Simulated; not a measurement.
Input, command and steps of a relaxation.

```yaml
crystal:
  lattice:
    - [3.6927100539, 0.0, 0.0]
    - [0.0, 3.6927100539, 0.0]
    - [0.0, 0.0, 7.9828330031]
  atoms:
    - { symbol: Ti, position: [0.5, 0.0, 0.2476095394] }
    - { symbol: Ti, position: [0.0, 0.5, 0.7523904606] }
    - { symbol: Ge, position: [0.0, 0.0, 0.0] }
    - { symbol: Ge, position: [0.5, 0.5, 0.0] }
    - { symbol: Sb, position: [0.5, 0.0, 0.6161977772] }
    - { symbol: Sb, position: [0.0, 0.5, 0.3838022228] }
basis:
  ecutwfc: 420
kpoints:
  mp_grid: { grid: [10, 10, 6] }
hamiltonian:
  xc: pbesol
scf:
  occupations: { method: gaussian, width: 0.1 }
output:
  forces: true
  stress: true
  eigenvalues: true
relax:
  adjacent_minimum: "off"
  f_tol: 0.008
  max_steps: 40
  cell: { stress_tol: 0.015, fix: [c, angles] }
```

```bash
dft run input.yaml --threads 1 --pin off --max-ram 2560MiB --backend cpu --events-out ev --progress --plain --runs-dir out
```

Method: DFT PBEsol, scalar-relativistic, plane waves, PAW.

Of 5 frames 4 are shown, positions in Å and forces in eV/Å; the SCF threshold varies from step to step. Steps run on the plane waves of an earlier cell, with a Pulay correction in the pressure. The basis is chosen afresh for the last frame, the zero of the energies, and at times for earlier ones too; energy and pressure can step there, also at an unchanged geometry. Where two frames share a geometry here, they differ by under 2 meV/atom and 0.3 GPa. The mark taken_back stands on steps that the optimiser undid.

```xyz
6
Lattice="3.6927 0.0000 0.0000 0.0000 3.6927 0.0000 0.0000 0.0000 7.9828" Properties=species:S:1:pos:R:3:forces:R:3 pbc="T T T" step=1 free_energy_over_end_meV_per_atom=0.25 pressure_GPa=1.21
Ti    1.8464    0.0000    1.9766    0.0000    0.0000    0.0846
Ti    0.0000    1.8464    6.0062    0.0000    0.0000   -0.0846
Ge    0.0000    0.0000    0.0000    0.0000    0.0000    0.0000
Ge    1.8464    1.8464    0.0000    0.0000    0.0000    0.0000
Sb    1.8464    0.0000    4.9190    0.0000    0.0000    0.0874
Sb    0.0000    1.8464    3.0638    0.0000    0.0000   -0.0874
6
Lattice="3.6868 0.0000 0.0000 0.0000 3.6868 0.0000 0.0000 0.0000 7.9828" Properties=species:S:1:pos:R:3:forces:R:3 pbc="T T T" step=2 free_energy_over_end_meV_per_atom=0.53 pressure_GPa=1.58 taken_back
Ti    1.8434    0.0000    1.9875    0.0000    0.0000   -0.0648
Ti    0.0000    1.8434    5.9954    0.0000    0.0000    0.0648
Ge    0.0000    0.0000    0.0000    0.0000    0.0000    0.0000
Ge    1.8434    1.8434    0.0000    0.0000    0.0000    0.0000
Sb    1.8434    0.0000    4.9439    0.0000    0.0000   -0.1705
Sb    0.0000    1.8434    3.0389    0.0000    0.0000    0.1705
6
Lattice="3.6884 0.0000 0.0000 0.0000 3.6884 0.0000 0.0000 0.0000 7.9828" Properties=species:S:1:pos:R:3:forces:R:3 pbc="T T T" step=3 free_energy_over_end_meV_per_atom=-0.01 pressure_GPa=1.46
Ti    1.8442    0.0000    1.9832    0.0000    0.0000   -0.0065
Ti    0.0000    1.8442    5.9996    0.0000    0.0000    0.0065
Ge    0.0000    0.0000    0.0000    0.0000    0.0000    0.0000
Ge    1.8442    1.8442    0.0000    0.0000    0.0000    0.0000
Sb    1.8442    0.0000    4.9267    0.0000    0.0000    0.0048
Sb    0.0000    1.8442    3.0562    0.0000    0.0000   -0.0048
6
Lattice="3.6890 0.0000 0.0000 0.0000 3.6890 0.0000 0.0000 0.0000 7.9828" Properties=species:S:1:pos:R:3:forces:R:3 pbc="T T T" step=5 free_energy_over_end_meV_per_atom=0.00 pressure_GPa=1.43
Ti    1.8445    0.0000    1.9826    0.0000    0.0000    0.0017
Ti    0.0000    1.8445    6.0002    0.0000    0.0000   -0.0017
Ge    0.0000    0.0000    0.0000    0.0000    0.0000    0.0000
Ge    1.8445    1.8445    0.0000    0.0000    0.0000    0.0000
Sb    1.8445    0.0000    4.9275    0.0000    0.0000   -0.0028
Sb    0.0000    1.8445    3.0553    0.0000    0.0000    0.0028
```

Time: 2.3 min on 1 thread of Arm Neoverse V2, on a shared host, peak memory 0.62 GiB.